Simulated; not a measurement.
All numbers below come from an electronic-structure code, DFT PBE, scalar-relativistic, plane waves, PAW. Settings: cutoff 420 eV, Γ-centred meshes no coarser than 0.19 Å⁻¹ for metals and 0.3 Å⁻¹ for insulators (2π included), Gaussian smearing.

Temperature and zero-point effects are left out. The comparison covers the computed candidates alone. The k mesh leaves about 4 meV/atom of noise in metals. No dispersion correction is applied, so the spacing between layers, chains or molecules is poorly fixed, and with it the volume and density (NbBr4 C2/m, NbBr4 Amm2). No run is spin-polarised.

(1) Order these relaxed structures of NbBr4 by energy, lowest first, with the energy over the lowest of them.
A.

```
Nb Br
1.0
     3.44175    0.00000    0.00000
     0.00000    3.91933    7.14054
     0.00000   -3.91933    7.14054
Nb Br
1 4
Cartesian
  0.0000 0.0000 10.8894
  0.0000 1.7069 9.1133
  0.0000 -1.7069 9.1133
  1.7209 -2.2931 5.0522
  1.7209 2.2931 5.0522
```

B.

```
Nb Br
1.0
     7.03444   -3.62066    0.00000
     7.03444    3.62066    0.00000
    -5.80325    0.00000    7.24940
Nb Br
2 8
Direct
  0.78299 0.21701 0.00000
  0.21701 0.78299 0.00000
  0.18693 0.18693 0.16254
  0.81307 0.81307 0.83746
  0.77025 0.25941 0.27927
  0.74059 0.22975 0.72073
  0.22975 0.74059 0.72073
  0.25941 0.77025 0.27927
  0.66154 0.66154 0.14053
  0.33846 0.33846 0.85947
```

## Answers

(1) B (0 meV/atom), A (154 meV/atom).

Time and hardware: 4 of the runs behind this (PBE cell relaxation) needed 5.4 s to 7 min of wall time each, on 1 to 4 threads of Intel Xeon 6975P-C (Granite Rapids) or Intel Xeon Platinum 8581C (Emerald Rapids), where recorded. Launch command of the longest: `dft run input.yaml --threads 1 --pin off --max-ram 2560MiB --backend cpu --events-out ev --progress --plain --runs-dir out`. Some hosts were shared, and the program was a development build.
